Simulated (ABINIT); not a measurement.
The system is CaS (Oldhamite).

```xyz
2
Lattice="0.0000 2.8430 2.8430 2.8430 0.0000 2.8430 2.8430 2.8430 0.0000" Properties=species:S:1:pos:R:3 pbc="T T T"
Ca    0.0000    0.0000    0.0000
S     2.8430    2.8430    2.8430
```

Base run:

```yaml
Program: ABINIT 10.8.3 (patched build)
Functional: PBEsol
Potentials_or_basis: PseudoDojo NC SR PBEsol v0.4.1 standard
Cutoff: 925 eV
k_mesh: 8 × 8 × 8
Occupations: fermi-dirac, width 0.05 eV
Spin: no spin polarisation
```

Its results: band gap on the k mesh 2.23 eV, indirect (least direct gap 3.05 eV); pressure -1.7 GPa.

The run is repeated on the same cell with these changes: functional from PBEsol to r2SCAN; potentials or basis from PseudoDojo NC SR PBEsol v0.4.1 standard to JTH PAW PBE v2.0; cutoff from 925 eV to 653 eV. What comes out?

Band gap on the k mesh 2.80 eV, indirect (least direct gap 3.63 eV); pressure 0.3 GPa.

Caveats: the PAW data sets were made with another functional, which shifts forces and pressure a little (some runs).

Wall-clock times with 2 atoms in the input: PBEsol band structure, 19 s; r2SCAN band structure, 41 s. They ran on 4 MPI ranks of Intel Xeon 6975P-C (Granite Rapids). The times give a sense of scale, and aren't a controlled comparison. The hosts were shared with other jobs, which can slow a run.
